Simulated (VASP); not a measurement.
A run of VASP 6.6.1:

File INCAR:

```
ALGO = Fast
EDIFF = 1E-6
ENCUT = 520
GGA = PS
ISIF = 2
ISMEAR = 0
LASPH = T
LCHARG = F
LREAL = F
LWAVE = F
NBANDS = 18
NELM = 100
PREC = Accurate
SIGMA = 0.1
```

File KPOINTS:

```
k-points
0
Gamma
  12 12 6
```

The input POSCAR:

```
HfTe2
1.0
    3.8765549537      0.0000000000      0.0000000000
   -1.9382774769      3.3571950690      0.0000000000
    0.0000000000      0.0000000000      6.6137663554
Hf Te
1 2
Direct
    0.0000000000      0.0000000000      0.0000000000
    0.3333333333      0.6666666667      0.2694996050
    0.6666666667      0.3333333333      0.7305003950
```

Potentials or basis: VASP PAW PBE potentials, release 64 (Hf_pv, Te).

Run with:

```bash
$ cat potpaw_PBE.64/Hf_pv/POTCAR potpaw_PBE.64/Te/POTCAR > POTCAR
$ mpirun -np 1 vasp_std > vasp.out
```

Hardware: 1 thread of AMD EPYC 9R45 96-Core Processor (Zen 5), with other jobs on the host.

Problem. How long does it take, and how much memory?

Solution. Wall time 110 s on 1 thread of AMD EPYC 9R45 96-Core Processor (Zen 5) (shared host), peak memory 0.28 GiB. Counts: scf iterations 18, k points 100.
